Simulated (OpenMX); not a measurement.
Ga2O3 under changes of volume

One of the cells (9.627 Å³/atom); the others are scaled copies at fixed shape and fractional positions:

```
Ga O
1.0
     2.49125    1.43832    4.47767
    -2.49125    1.43832    4.47767
     0.00000   -2.87665    4.47767
Ga O
4 6
Direct
  0.32754 0.37303 0.43393
  0.12269 0.19965 0.13099
  0.65757 0.66816 0.60678
  0.81180 0.86061 0.86442
  0.57197 0.93750 0.25977
  0.29310 0.54461 0.89917
  0.96916 0.19729 0.57532
  0.48827 0.00283 0.76204
  0.74937 0.42509 0.02939
  0.00853 0.79124 0.43819
```

* Program: OpenMX 3.8.5
* Functional: LDA
* Potentials or basis: OpenMX 2013 LDA set, Ga7.0-s3p2d2, O6.0-s2p2d1, fixed grid of 56 × 56 × 56 points
* k mesh: 7 × 7 × 7
* Occupations: fermi-dirac, width 0.05 eV
* Spin: no spin polarisation

```csv
volume (Å³/atom),energy over the lowest point (meV/atom),gap on the mesh (eV),largest force (eV/Å)
9.049,84.69,2.30,7.594
9.242,54.21,2.11,7.184
9.434,31.22,1.92,6.800
9.627,14.97,1.74,6.440
9.819,?,?,?
10.012,0.00,1.40,5.780
10.204,0.12,1.24,5.480
```

Task: What does the run at 9.819 Å³/atom give?

Result: Energy over the lowest point 4.77 meV/atom; gap on the mesh 1.57 eV; largest force 6.098 eV/Å.

Worked out: A Birch-Murnaghan fit of order 3 (a polynomial in V^(-2/3)) to the other rows has its minimum at 10.10 Å³/atom with B0 = V·E''(V) = 204 GPa and B' = 4.5 at fixed shape and positions, which overstates the stiffness. It gives 4.77 meV/atom at 9.819 Å³/atom, against the run's 4.77. A straight line through the other rows of the gap, of slope -8.83 eV per unit of ln V (its deformation potential), gives 1.57 eV, against the run's 1.57.

Energies are extrapolated to zero smearing.

Caveats: the basis has few d functions beyond the semicore shells, which can make volumes several per cent too large; the basis of atomic orbitals isn't converged, which shifts pressures, moduli and gaps; forces of over 1 eV/Å show positions far from the minimum, so gaps and moduli don't describe the material at rest; an odd mesh through Γ misses points on the zone boundary, where band edges often lie (some runs).

Spin-orbit coupling on Ga is left out.

Time and hardware: 7 timed runs behind this (LDA single point; inputs of 10 atoms) needed 10 to 12 min of wall time each (median 12 min), on one thread of Arm Neoverse V1. Launch command: `openmx Ga2O3.dat -nt 1 > Ga2O3.std`. The hosts were shared, so the times are rough.
